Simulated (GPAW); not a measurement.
The system is C.

```
CELL_PARAMETERS angstrom
2.52210 0.00000 0.00000
-1.26105 2.18420 0.00000
0.00000 0.00000 8.23710
ATOMIC_POSITIONS crystal
C 0.66667 0.33333 0.84375
C 0.33333 0.66667 0.34375
C 0.66667 0.33333 0.65625
C 0.33333 0.66667 0.15625
C 0.00000 0.00000 0.90625
C 0.00000 0.00000 0.40625
C 0.00000 0.00000 0.59375
C 0.00000 0.00000 0.09375
```

This is a hexagonal form of diamond, not graphite.

| Property | Result |
| --- | --- |
| Program | GPAW 26.7.0 |
| Task | relaxation of cell and atoms |
| Functional | RPBE |
| Dispersion | D4 |
| Potentials or basis | the program's PAW data sets (release 1.2.1) made for this functional |
| Cutoff | 800 eV |
| Basis | pw |
| k mesh | 7 × 7 × 2 |
| Occupations | fermi-dirac, width 0.05 eV |
| Spin | no spin polarisation |

At the start: pressure -6.0 GPa; volume 5.67 Å³/atom.

**Question.** How do energy, volume and symmetry change on relaxing?

**Answer.** Over 7 steps the energy falls by 3.5 meV/atom and the volume is 5.59 Å³/atom (-1.4 %); space group P6_3/mmc (No. 194, to 0.05 Å).

Step by step:
```
step  energy change (eV)  largest force (eV/Å)  pressure (GPa)  volume (Å³)
   1              0.0000                0.3336           -5.98        45.38
   2             -0.0111                0.0860           -5.53        45.32
   3             -0.0160                0.0777           -4.66        45.23
   4             -0.0205                0.1559           -3.36        45.10
   5             -0.0258                0.1651           -1.00        44.86
   6             -0.0274                0.0743            0.12        44.74
   7             -0.0278                0.0098            0.19        44.73
```

Final structure:
```
CELL_PARAMETERS angstrom
2.50209 0.00000 0.00000
-1.25105 2.16688 0.00000
0.00000 0.00000 8.25106
ATOMIC_POSITIONS crystal
C 0.66667 0.33333 0.84445
C 0.33333 0.66667 0.34445
C 0.66667 0.33333 0.65555
C 0.33333 0.66667 0.15555
C 0.00000 0.00000 0.90706
C 0.00000 0.00000 0.40706
C 0.00000 0.00000 0.59294
C 0.00000 0.00000 0.09294
```

Caveat: the k mesh is coarse; the real-space grid changes only in steps as the cell moves.

Cost: the RPBE+D4 cell relaxation behind this (8 atoms in its input) took 4 min of wall time on one thread of Arm Neoverse V1. The host was shared, so the time is rough.
